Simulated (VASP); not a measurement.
# YN (Fm-3m) in VASP: settings compared, part 2 of 2

VASP 6.6.1. The steps go on from the part before.

### 3 Single point, PBE

Contents of INCAR:

```
ALGO = Normal ; EDIFF = 1E-6
ENCUT = 520 ; GGA = PE
ISIF = 2 ; ISMEAR = 0
LASPH = True ; LCHARG = False
LREAL = False ; LWAVE = False
NELM = 100 ; PREC = Accurate
SIGMA = 0.1
```

Contents of KPOINTS:

```
k-points
0
Gamma
  9 9 9
```

Contents of POSCAR:

```
YN
1.0
    0.0000000000      2.4385000000      2.4385000000
    2.4385000000      0.0000000000      2.4385000000
    2.4385000000      2.4385000000      0.0000000000
Y N
1 1
Direct
    0.0000000000      0.0000000000      0.0000000000
    0.5000000000      0.5000000000      0.5000000000
```

Potentials or basis: VASP PAW PBE potentials, release 54 (Y_sv, N).

The run is started by

```bash
$ cat potpaw_PBE.54/Y_sv/POTCAR potpaw_PBE.54/N/POTCAR > POTCAR
$ mpirun -np 1 vasp_std > vasp.out
```

OUTCAR:

```text
EDIFF = 1E-6
   ENCUT = 520
   GGA = PE
   ISIF = 2
   ISMEAR = 0
   LASPH = True
   LREAL = False
   NELM = 100
   PREC = Accurate

 ion  position               nearest neighbor table
   1  0.000  0.000  0.000-   2 2.44   2 2.44   2 2.44   2 2.44   2 2.44   2 2.44
   2  0.500  0.500  0.500-   1 2.44   1 2.44   1 2.44   1 2.44   1 2.44   1 2.44

  LATTYP: Found a face centered cubic cell.
 ALAT       =     4.8770000000

  Lattice vectors:

 A1 = (   0.0000000000,   2.4385000000,   2.4385000000)
 A2 = (   2.4385000000,   0.0000000000,   2.4385000000)
 A3 = (   2.4385000000,   2.4385000000,   0.0000000000)

Analysis of symmetry for initial positions (statically):
=====================================================================
 Subroutine PRICEL returns:
 Original cell was already a primitive cell.

 Routine SETGRP: Setting up the symmetry group for a
 face centered cubic supercell.

 Subroutine GETGRP returns: Found 48 space group operations
 (whereof 48 operations were pure point group operations)
 out of a pool of 48 trial point group operations.

The static configuration has the point symmetry O_h .

Analysis of symmetry for dynamics (positions and initial velocities):
[... 179 lines left out ...]
     10       7.3499      0.00000
     11       7.3499      0.00000
     12       8.4179      0.00000
[... 331 lines left out ...]
 k-point    24 :       0.4444    0.4444    0.0000
  band No.  band energies     occupation
      1     -36.4446      2.00000
      2     -17.0910      2.00000
      3     -16.5621      2.00000
      4     -16.5621      2.00000
      5      -8.2575      2.00000
      6       2.5515      2.00000
      7       3.7970      2.00000
      8       3.7970      2.00000
      9       4.4339      0.06599
     10      11.0276      0.00000
     11      11.3804      0.00000
     12      12.0819      0.00000

 [... further k-points ...]

------------------------ aborting loop because EDIFF is reached ----------------------------------------

  FORCE on cell =-STRESS in cart. coord.  units (eV):
  Direction    XX          YY          ZZ          XY          YZ          ZX
  --------------------------------------------------------------------------------------
  -------------------------------------------------------------------------------------
  Total        0.5000026      0.5000026      0.5000026      0.0000000      0.0000000      0.0000000
  in kB       27.6238713     27.6238713     27.6238713      0.0000000      0.0000000      0.0000000
  external PRESSURE =      27.6238713 kB  Pullay stress =       0.0000000 kB

 VOLUME and BASIS-vectors are now :
 -----------------------------------------------------------------------------
  energy-cutoff  :      520.00
  volume of cell :       29.00
      direct lattice vectors                 reciprocal lattice vectors
     0.000000000  2.438500000  2.438500000    -0.205044084  0.205044084  0.205044084
     2.438500000  0.000000000  2.438500000     0.205044084 -0.205044084  0.205044084
     2.438500000  2.438500000  0.000000000     0.205044084  0.205044084 -0.205044084

 POSITION                                       TOTAL-FORCE (eV/Angst)
 -----------------------------------------------------------------------------------
      0.00000      0.00000      0.00000         0.000000      0.000000     -0.000000
      2.43850      2.43850      2.43850         0.000000      0.000000      0.000000
 -----------------------------------------------------------------------------------
    total drift:                                0.000000      0.000000      0.000000

  FREE ENERGIE OF THE ION-ELECTRON SYSTEM (eV)
  ---------------------------------------------------
  free  energy   TOTEN  =       -18.2237850358 eV

  energy  without entropy=      -18.2236246932  energy(sigma->0) =      -18.22370486
```

stdout:

```text
POSCAR found type information on POSCAR Y N
 POSCAR found :  2 types and       2 ions
 scaLAPACK will be used
 LDA part: xc-table for (Slater+PW92), standard interpolation
 POSCAR, INCAR and KPOINTS ok, starting setup
 FFT: planning ... GRIDC
 FFT: planning ... GRID_SOFT
 FFT: planning ... GRID
 WAVECAR not read
 entering main loop
```

Wall time 8.4 s (1 thread of Intel Xeon 6975P-C (Granite Rapids), shared host); peak memory 0.17 GiB.

Results:

* Free energy: -18.2238 eV
* Pressure: 2.8 GPa
* Band gap on the k mesh: 0.24 eV, indirect (least direct gap 0.64 eV)

Levels at points of the mesh, in eV from the valence-band top:
```csv
k point,band 4,band 5,band 6,band 7,band 8,band 9,band 10,band 11,band 12
"(0.00, 0.00, 0.00)",-20.44,-12.93,0.00,0.00,0.00,3.15,3.15,3.15,4.22
```

Caveat: an odd mesh through Γ misses points on the zone boundary, where band edges often lie.

### 4 Single point, PBE

Contents of run.py:

```python
from ase.calculators.vasp import Vasp
from ase.dft.bandgap import bandgap
from ase.io import read

atoms = read('POSCAR')
calc = Vasp(
    directory='calc',
    xc='pbe',
    pp='PBE',
    setups='recommended',
    pp_version='54',
    prec='Accurate',
    encut=520,
    ediff=1e-07,
    ismear=0,
    sigma=0.1,
    lreal=False,
    lasph=True,
    nelm=60,
    algo='Normal',
    isif=2,
    lwave=False,
    lcharg=True,
    lelf=True,
    lvhar=True,
    kpts=[9, 9, 9],
    gamma=True,
)
atoms.calc = calc

print('energy (eV):', atoms.get_potential_energy())
print('free energy (eV):', atoms.get_potential_energy(force_consistent=True))
print('forces (eV/A):')
print(atoms.get_forces())
print('stress (eV/A^3, Voigt):', atoms.get_stress())
print('Fermi level (eV):', calc.get_fermi_level())
gap, top, bottom = bandgap(calc)
print('band gap (eV):', gap, 'from (spin, k, band)', top, 'to', bottom)
```

POSCAR is that of step 3.

The run is started by

```bash
$ python run.py
```

It took 13 s on 1 thread of Intel Xeon 6975P-C (Granite Rapids), shared host; peak memory 0.17 GiB.

The run converged. Its results:

* Free energy: -18.2238 eV
* Pressure: 2.8 GPa
* Band gap on the k mesh: 0.24 eV, indirect (least direct gap 0.64 eV)

Levels at points of the mesh, in eV from the valence-band top:
| k point | band 6 | band 7 | band 8 | band 9 | band 10 | band 11 |
| --- | --- | --- | --- | --- | --- | --- |
| (0.00, 0.00, 0.00) | 0.00 | 0.00 | 0.00 | 3.15 | 3.15 | 3.15 |

Caveat: an odd mesh through Γ misses points on the zone boundary, where band edges often lie.

### 5 Atomic charges, r2SCAN0+D4

POSCAR is that of step 4.

Contents of INCAR.step1:

```
PREC = Accurate
ENCUT = 520
EDIFF = 1E-5
ISMEAR = 0
SIGMA = 0.1
LREAL = F
LASPH = T
NELM = 100
ALGO = Normal
ISIF = 2
LWAVE = T
NELECT = 16.5
GGA = PE
```

Contents of INCAR.step2:

```
PREC = Accurate
ENCUT = 520
EDIFF = 1E-6
ISMEAR = 0
SIGMA = 0.1
LREAL = F
LASPH = T
NELM = 100
ALGO = Normal
ISIF = 2
LWAVE = F
LCHARG = T
METAGGA = R2SCAN
LHFCALC = T
AEXX = 0.25
LMIXTAU = T
PRECFOCK = Normal
IVDW = 13
VDW_S6 = 1.0
VDW_S8 = 0.8992
VDW_A1 = 0.4778
VDW_A2 = 5.8779
LORBIT = 11
LELF = T
LVHAR = T
NELECT = 16.5
ISTART = 1
```

Contents of KPOINTS:

```
Automatic mesh
0
Gamma
  5 5 5
```

Potentials or basis: VASP PAW PBE potentials, release 64 (Y_sv, N).

The run is started by

```bash
$ cat potpaw_PBE.64/Y_sv/POTCAR potpaw_PBE.64/N/POTCAR > POTCAR
$ cp INCAR.step1 INCAR
$ mpirun -np 1 vasp_std > vasp.out
$ cp INCAR.step2 INCAR
$ mpirun -np 1 vasp_std > vasp.out
```

It took 4.9 min on 1 thread of Intel Xeon 6975P-C (Granite Rapids), shared host; peak memory 0.18 GiB.

The run converged, but some of its settings lie outside the range that counts as converged, so its numbers aren't taken as properties of the crystal.

Results:

```yaml
Free_energy: -31.3704 eV
Band_gap_on_the_k_mesh: none (metal or under the smearing width)
Valence_electrons_inside_the_program's_atomic_spheres: Y 10.12; N 3.74
Dispersion_energy_per_atom: -0.136 eV
```

Caveat: the k mesh is coarse (spacing up to 0.45 Å⁻¹), so the values aren't converged, least of all with exact exchange; the cell is charged against a uniform background, so pressure and absolute levels hang on convention; the PAW data sets were made with another functional, which shifts forces and pressure a little; pairwise dispersion overbinds metals, which lowers pressure and volume.

### 6 The reference run

An earlier run on the cell as given: functional PBE; potentials or basis VASP PAW PBE potentials, release 64 (Y_sv, N); cutoff 520 eV; k mesh 9 × 9 × 9; occupations fermi-dirac, width 0.05 eV; no spin polarisation.

- Pressure: 2.8 GPa
- Band gap on the k mesh: 0.24 eV, indirect (least direct gap 0.64 eV)

### 7 Overview

| potentials or basis | k mesh | cutoff (eV) | smearing | gap on the mesh (eV) | pressure (GPa) |
| --- | --- | --- | --- | --- | --- |
| VASP PAW PBE potentials, release 64 (Y_sv_GW, N_GW) | 6 × 6 × 6 | 450 | gaussian 0.02 eV | 0.16 | - |
| VASP PAW PBE potentials, release 54 (Y_sv, N) | 9 × 9 × 9 | 520 | gaussian 0.1 eV | 0.24 | 2.8 |
| VASP PAW PBE potentials, release 64 (Y_sv, N) | 9 × 9 × 9 | 520 | fermi-dirac 0.05 eV | 0.24 | 2.8 |

Alike in all rows: task single point; level PBE; no spin polarisation; cell as given.

Caveats: an odd mesh through Γ misses points on the zone boundary, where band edges often lie (some runs); the cutoff is under 1.25 times the usual one of these potentials, so pressure, stress and relaxed cells hold a basis-set (Pulay) error (some runs).

Absolute energies hang on the potentials; compare differences alone.
